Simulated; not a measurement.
Crystal: LuCu2Si2.

```
Lu Cu Si
1.0
    -1.94165    1.94165    4.97653
     1.94165   -1.94165    4.97653
     1.94165    1.94165   -4.97653
Lu Cu Si
1 2 2
Direct
  0.00000 0.00000 0.00000
  0.25000 0.75000 0.50000
  0.75000 0.25000 0.50000
  0.38406 0.38406 0.00000
  0.61594 0.61594 0.00000
```

The cell comes from a database or a generator and needn't be the stable form of this composition.

```yaml
Program: an electronic-structure code
Task: single point
Functional: PBE
Potentials_or_basis: built-in PAW
Cutoff: "420 eV (not typed: the program's choice for these potentials)"
k_mesh: 10 × 10 × 10
Occupations: fermi-dirac, width 0.05 eV
Spin: no spin polarisation
```

On this cell: pressure 2.9 GPa; largest force 0.057 eV/Å; band gap on the k mesh none (metal or under the smearing width).

The same run follows on a disturbed copy (atoms moved at random, drawn with an rms of 0.05 Å):

```
Lu Cu Si
1.0
    -1.94165    1.94165    4.97653
     1.94165   -1.94165    4.97653
     1.94165    1.94165   -4.97653
Lu Cu Si
1 2 2
Direct
  0.99922 0.99652 0.99141
  0.25523 0.75350 0.50634
  0.74192 0.26031 0.50368
  0.39015 0.38501 0.00506
  0.61859 0.61105 0.99300
```

Task: What does the disturbed cell give?

Result: The energy (extrapolated to zero smearing) moves by +6.6 meV/atom; pressure 3.1 GPa; largest force 0.638 eV/Å; band gap on the k mesh none (metal or under the smearing width).

Forces on the atoms (eV/Å):
```
Lu   0.092  0.121 -0.063
Cu  -0.016 -0.159  0.060
Cu  -0.516  0.320  0.194
Si  -0.033 -0.358  0.161
Si   0.473  0.076 -0.353
```

Stress tensor (GPa, compression positive):
```
 3.64  0.01 -0.76
 0.01  3.06 -0.69
-0.76 -0.69  2.71
```

Timing: of two timed runs behind this (PBE single point; inputs of 5 atoms), the shorter needed 9.8 s of wall time and the longer 87 s, on 2 threads of Arm Neoverse V2. Launch command: `dft run input.yaml --threads 2 --pin off --max-ram 5120MiB --backend cpu --events-out ev --progress --plain --runs-dir out`. The hosts were shared, so the times are rough. The program was a development build.
